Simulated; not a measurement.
# Defect calculation, host SiO$_{2}$

Method: DFT PBE, scalar-relativistic, plane waves, PAW. (420 eV cutoff, 2×2×2 k-mesh, shifted by half a step, Gaussian smearing of 0.01 eV, collinear spin)

Host crystal, relaxed:

```xyz
9
Lattice="5.0184 0.0000 0.0000 -2.5092 4.3461 0.0000 0.0000 0.0000 5.5095" Properties=species:S:1:pos:R:3 pbc="T T T"
Si   -1.1954    2.0706    1.8365
Si    1.3138    2.2755    0.0000
Si    2.3909    0.0000    3.6730
O    -1.0720    3.2333    2.9695
O     0.8269    3.6578    4.8060
O     0.2451    1.8010    1.1330
O     1.4372    1.1128    4.3765
O     2.7543    2.5450    0.7035
O     3.3362    0.6883    2.5400
```

Supercell of 27 atoms, rows in host cell vectors: -1 0 1; 0 -1 1; 1 1 1. Atoms relax at the host's cell from a start displaced at random by 0.06 Å near the defect, so other minima may exist. The cell is small, so energies carry finite-size errors of tenths of an eV. The host's Kohn–Sham gap is 5.68 eV. Atoms are taken from and returned to the elements' standard states. Charged cells are corrected for image charges with the computed static dielectric tensor (mean 4.6) and aligned with the host's potential at far atoms (alignment terms reach 0.56 eV; the program doubts the alignment in some charges, where it is up to 0.56 eV). No band-filling term is added, and the Fermi level counts from the host's valence band top.

Starting moments were lost in some runs.

The defect is an interstitial at (0.000, 0.333, 0.833) of the host cell.

```tsv
charge	E_f at the valence band top (eV)	over the neutral state (eV)	moment (μB)	largest move (Å)	atoms near the site
+1	-0.34	-4.86	0.00	1.41	1 O at 1.91 Å, 1 O at 1.92 Å
0	4.51	0.00	1.00	0.87	1 O at 2.06 Å, 1 O at 2.22 Å, 1 Si at 2.41 Å, 1 O at 2.68 Å, 1 O at 2.75 Å, 1 Si at 2.79 Å, 2 O at 2.97 Å
```

Among the charges computed the stable one is +1 at the valence band top, changing to 0 at 4.86 eV. Other sites of the defect weren't tried.

Problem. Which element is it? Judge by the nearest distance in charge 0 and covalent radii.
A. Sr
B. Cu
C. B
D. Cl
E. Cs

Solution. B. The nearest neighbour is O at 2.06 Å, and the summed covalent radii with O are 1.50 Å for B, 1.68 Å for Cl, 3.10 Å for Cs, 1.98 Å for Cu, 2.61 Å for Sr, so Cu fits best. Bonds can miss such sums by a tenth of an ångström or more.

Timing: 6 of the runs behind this needed 1.4 s to 6.8 min of wall time each (median 22 s), on 1 to 4 threads of Arm Neoverse V1 or Intel Xeon at 2.5 GHz (Skylake/Cascade Lake), where recorded. Among them: PBE single point (27 atoms), 2.4 s on 4 threads; PBE relaxation (2 runs, 28 atoms), 3 to 6.8 min each on 4 threads. Launch command of the longest: `dft run input.yaml --threads 4 --pin off --max-ram 10240MiB --backend cpu --events-out ev --progress --plain --runs-dir out`. Each time covers all that its run computed. Some machines were shared, and the program was a development build.
